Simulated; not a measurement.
Input and command of a calculation (plane waves; scalar-relativistic PAW potentials unless the input names others):

```yaml
crystal:
  lattice:
    - [0.0, 3.283447877, 2.160478944]
    - [1.2492927443, 0.0, 2.160478944]
    - [1.2492927443, 3.283447877, 0.0]
  atoms:
    - { symbol: B, position: [0.0001063041, 0.0001063041, 0.9998936959] }
    - { symbol: "N", position: [0.6665936859, 0.6665936859, 0.3334063141] }
basis:
  ecutwfc: 500
kpoints:
  mp_grid: { grid: [12, 12, 12], kspacing: 0.3 }
hamiltonian:
  xc: r2scan
scf:
  occupations: { method: gaussian, width: 0.02 }
  max_iter: 75
output:
  forces: true
  eigenvalues: true
  stress: true
```

```bash
dft run input.yaml --threads 1 --pin off --max-ram 2560MiB --backend cpu --events-out ev --progress --plain --runs-dir out
```

**Question.** What is wrong with this input?

**Answer.** The program refuses it, because of a mesh typed together with a spacing (kpoints.mp_grid.kspacing: not typed → 0.3). Without that key it is accepted.

Abridged log:
```
Error: invalid value for `kpoints.mp_grid.kspacing`: mutually exclusive with `grid` — set one or the other
```